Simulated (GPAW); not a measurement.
The system is CaGa2.

```
Ga Ca
1.0
     4.23886    0.00000    0.00000
    -2.11943    3.67096    0.00000
     0.00000    0.00000    4.41641
Ga Ca
2 1
Direct
  0.66667 0.33333 0.50000
  0.33333 0.66667 0.50000
  0.00000 0.00000 0.00000
```

The cell comes from a database or a generator and needn't be the stable form of this composition.

```yaml
Program: GPAW 26.7.0
Task: single point
Functional: PBE
Potentials_or_basis: GPAW PAW data sets (gpaw-data 1.2.1)
Cutoff: 600 eV
Basis: pw
k_mesh: 7 × 7 × 6
Occupations: fermi-dirac, width 0.05 eV
Spin: no spin polarisation
```

On this cell: pressure 2.1 GPa; largest force under 0.003 eV/Å; band gap on the k mesh none (metal or under the smearing width).

The same run follows on a disturbed copy (atoms moved at random, drawn with an rms of 0.05 Å):

```
Ga Ca
1.0
     4.23886    0.00000    0.00000
    -2.11943    3.67096    0.00000
     0.00000    0.00000    4.41641
Ga Ca
2 1
Direct
  0.66973 0.32777 0.49388
  0.33084 0.67016 0.49730
  0.00730 0.00518 0.99867
```

Question: What does the disturbed cell give?

Answer: The energy (extrapolated to zero smearing) moves by +4.1 meV/atom; pressure 2.2 GPa; largest force 0.407 eV/Å; band gap on the k mesh none (metal or under the smearing width).

Forces on the atoms (eV/Å):
```
Ga  -0.292  0.283  0.021
Ga   0.328 -0.235  0.018
Ca  -0.036 -0.048 -0.040
```

Stress tensor (GPa, compression positive):
```
2.28 0.72 0.01
0.72 3.44 0.00
0.01 0.00 0.81
```

Timing: of two timed runs behind this (PBE single point; inputs of 3 atoms), the shorter took 16 s of wall time and the longer 66 s, on one thread of Arm Neoverse V2. The hosts were shared with other jobs, which can slow a run.
